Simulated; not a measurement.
The system is Sr3BiN.

```
CELL_PARAMETERS angstrom
5.23494 0.00000 0.00000
0.00000 5.23494 0.00000
0.00000 0.00000 5.23494
ATOMIC_POSITIONS crystal
Bi 0.00000 0.00000 0.00000
Sr 0.50000 0.00000 0.50000
Sr 0.00000 0.50000 0.50000
Sr 0.50000 0.50000 0.00000
N 0.50000 0.50000 0.50000
```

The cell comes from a database or a generator and needn't be the stable form of this composition.

| Property | Result |
| --- | --- |
| Program | unnamed code |
| Task | single point |
| Functional | PBE |
| Potentials or basis | built-in PAW |
| Cutoff | 420 eV (not typed: the program's choice for these potentials) |
| k mesh | 5 × 5 × 5 |
| Occupations | fermi-dirac, width 0.05 eV |
| Spin | no spin polarisation |

On this cell: pressure 0.4 GPa; largest force zero by symmetry; band gap on the k mesh 0.28 eV, direct.

The same run follows on a disturbed copy (atoms moved at random, drawn with an rms of 0.05 Å):

```
CELL_PARAMETERS angstrom
5.23494 0.00000 0.00000
0.00000 5.23494 0.00000
0.00000 0.00000 5.23494
ATOMIC_POSITIONS crystal
Bi 0.99454 0.00379 0.00526
Sr 0.49327 0.00000 0.50708
Sr 0.00994 0.50465 0.48534
Sr 0.50667 0.49475 0.99935
N 0.49538 0.49795 0.49506
```

What does the disturbed cell give?

The energy moves by +4.8 meV/atom; pressure 0.5 GPa; largest force 0.348 eV/Å; band gap on the k mesh 0.32 eV, direct.

Forces on the atoms (eV/Å):
```
Bi   0.065 -0.052 -0.099
Sr   0.158 -0.003 -0.067
Sr  -0.296 -0.048  0.177
Sr   0.007  0.065 -0.067
N    0.066  0.038  0.056
```

Stress tensor (GPa, compression positive):
```
 0.53 -0.01  0.01
-0.01  0.44  0.01
 0.01  0.01  0.39
```

Caveats: odd divisions of the mesh miss points on the zone boundary, where band edges often lie, so the gap on the mesh can be too wide; spin-orbit coupling is left out, which as a rule narrows the gap of such compounds by several tenths of an eV.

A k mesh can miss the band edges.

Of two timed runs behind this (PBE single point; inputs of 5 atoms), the shorter took 0.55 s of wall time and the longer 3.9 s, on 2 threads of AMD EPYC 9B45 (Zen 5). Launch command: `dft run input.yaml --threads 2 --pin off --max-ram 5120MiB --backend cpu --events-out ev --progress --plain --runs-dir out`. The hosts were shared with other jobs. The program was a development build.
